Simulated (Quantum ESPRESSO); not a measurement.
A run of Quantum ESPRESSO 7.5 is set up as follows.

pw.in

```
&CONTROL
  calculation = 'scf'
  prefix = 'pwscf'
  outdir = './tmp'
  pseudo_dir = './pseudo'
  tprnfor = .true.
  disk_io = 'nowf'
/
&SYSTEM
  ibrav = 0
  nat = 5
  ntyp = 3
  ecutwfc = 45
  ecutrho = 360
  nbnd = 34
  occupations = 'smearing'
  smearing = 'gaussian'
  degauss = 0.00367493
  nosym = .true.
/
&ELECTRONS
  conv_thr = 1.2d-06
  electron_maxstep = 100
  mixing_beta = 0.3
  mixing_ndim = 12
  mixing_mode = 'TF'
  diago_david_ndim = 3
  startingpot = 'file'
  mixing_fixed_ns = 5
/
ATOMIC_SPECIES
K     39.0983 k_lda_v1.4.uspp.F.UPF
Mn    54.9380 mn_lda_v1.5.uspp.F.UPF
F     18.9984 f_lda_v1.4.uspp.F.UPF
CELL_PARAMETERS angstrom
   4.1868998500    0.0000000000    0.0000000000
   0.0000000000    4.1868998500    0.0000000000
   0.0000000000    0.0000000000    4.1868998500
ATOMIC_POSITIONS crystal
K      0.5000000000    0.5000000000    0.5000000000
Mn     0.0000000000    0.0000000000    0.0000000000
F      0.5000000000    0.0000000000    0.0000000000
F      0.0000000000    0.5000000000    0.0000000000
F      0.0000000000    0.0000000000    0.5000000000
K_POINTS automatic
4 4 4 0 0 0
HUBBARD {ortho-atomic}
U Mn-3d 5.0
```

start.in

```
&CONTROL
  calculation = 'scf'
  prefix = 'pwscf'
  outdir = './tmp'
  pseudo_dir = './pseudo'
  disk_io = 'nowf'
/
&SYSTEM
  ibrav = 0
  nat = 5
  ntyp = 3
  ecutwfc = 45
  ecutrho = 360
  nbnd = 34
  occupations = 'smearing'
  smearing = 'gaussian'
  degauss = 0.00367493
  nosym = .true.
/
&ELECTRONS
  conv_thr = 1.2d-06
  electron_maxstep = 1
  mixing_beta = 0.3
  mixing_ndim = 12
  mixing_mode = 'TF'
  diago_david_ndim = 3
  scf_must_converge = .false.
/
ATOMIC_SPECIES
K     39.0983 k_lda_v1.4.uspp.F.UPF
Mn    54.9380 mn_lda_v1.5.uspp.F.UPF
F     18.9984 f_lda_v1.4.uspp.F.UPF
CELL_PARAMETERS angstrom
   4.1868998500    0.0000000000    0.0000000000
   0.0000000000    4.1868998500    0.0000000000
   0.0000000000    0.0000000000    4.1868998500
ATOMIC_POSITIONS crystal
K      0.5000000000    0.5000000000    0.5000000000
Mn     0.0000000000    0.0000000000    0.0000000000
F      0.5000000000    0.0000000000    0.0000000000
F      0.0000000000    0.5000000000    0.0000000000
F      0.0000000000    0.0000000000    0.5000000000
K_POINTS automatic
4 4 4 0 0 0
HUBBARD {ortho-atomic}
U Mn-3d 5.0
```

The input occup.txt:

```
 0.0000  0.0000  0.0000  0.0000  0.0000
 0.0000  0.0000  0.0000  0.0000  0.0000
 0.0000  0.0000  0.0000  0.0000  0.0000
 0.0000  0.0000  0.0000  0.0000  0.0000
 0.0000  0.0000  0.0000  0.0000  0.0000
 0.1583  0.1344  0.0510 -0.1542  0.2252
 0.1344  0.3207  0.0655 -0.1687 -0.1492
 0.0510  0.0655  0.9795 -0.0521 -0.0191
-0.1542 -0.1687 -0.0521  0.1571 -0.1571
 0.2252 -0.1492 -0.0191 -0.1571  0.8843
 0.0000  0.0000  0.0000  0.0000  0.0000
 0.0000  0.0000  0.0000  0.0000  0.0000
 0.0000  0.0000  0.0000  0.0000  0.0000
 0.0000  0.0000  0.0000  0.0000  0.0000
 0.0000  0.0000  0.0000  0.0000  0.0000
 0.0000  0.0000  0.0000  0.0000  0.0000
 0.0000  0.0000  0.0000  0.0000  0.0000
 0.0000  0.0000  0.0000  0.0000  0.0000
 0.0000  0.0000  0.0000  0.0000  0.0000
 0.0000  0.0000  0.0000  0.0000  0.0000
 0.0000  0.0000  0.0000  0.0000  0.0000
 0.0000  0.0000  0.0000  0.0000  0.0000
 0.0000  0.0000  0.0000  0.0000  0.0000
 0.0000  0.0000  0.0000  0.0000  0.0000
 0.0000  0.0000  0.0000  0.0000  0.0000
```

Potentials or basis: GBRV 1.5 LDA.

Run with:

```sh
$ OMP_NUM_THREADS=1 pw.x -in start.in > start.out
$ cp occup.txt tmp/pwscf.save/occup.txt
$ OMP_NUM_THREADS=1 pw.x -in pw.in > pw.out
```

(1) Predict the band gap on the k mesh.

## Answers

(1) none (metal or under the smearing width).

Caveat: the k mesh is coarse (spacing up to 0.38 Å⁻¹), so the values aren't converged; an odd number of electrons without spin polarisation forces a metal; a magnetic or distorted state may lie lower; the run has no spin polarisation; U without spin polarisation on a metal has little footing.

Time and hardware: the LDA+U single point behind this (5 atoms in its input) took 3.1 min of wall time on one thread of Arm Neoverse V1. The host was shared, so the time is rough.
